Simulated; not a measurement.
**MnIr: the effect of functional**

MnIr:

```
CELL_PARAMETERS angstrom
1.33337 0.76982 4.26794
-1.33337 0.76982 4.26794
0.00000 -1.53964 4.26794
ATOMIC_POSITIONS crystal
Ir 0.00000 0.00000 0.00000
Mn 0.50000 0.50000 0.50000
```

The cell comes from a database or a generator and needn't be the stable form of this composition.

The cell isn't the ideal one: volume scaled by 1.02.

Alike in all runs:

| Property | Result |
| --- | --- |
| Program | unnamed code |
| Task | single point |
| Potentials or basis | all-electron LAPW, scalar-relativistic |
| Basis error allowed | 0.001 eV/atom |
| k mesh | 12 × 12 × 12 |
| Occupations | fermi-dirac, width 0.05 eV |
| Spin | collinear spin, ferromagnetic start |
| Starting moments | [0.6, 4.0] μB |

```tsv
functional	cutoff	pressure (GPa)	moment (μB)
LDA	295 eV (chosen from the basis error)	-20.9	0.98
PBEsol	295 eV (chosen from the basis error)	-12.5	1.33
r2SCAN	296 eV (chosen from the basis error)	?	?
```

Q: What does the run with functional r2SCAN give?

A: Pressure 16.6 GPa; moment 3.36 μB.

Caveats: the moment fell far below its start of 4 μB, so a state of higher moment may lie lower in energy (some runs).

Wall times with 2 atoms in the input: PBEsol single point, 1.8 min; LDA single point, 1.9 min; r2SCAN single point, 6.9 min. They ran on 2 threads of Arm Neoverse V1. This isn't a like-for-like benchmark. The hosts were shared, and the program was a development build.
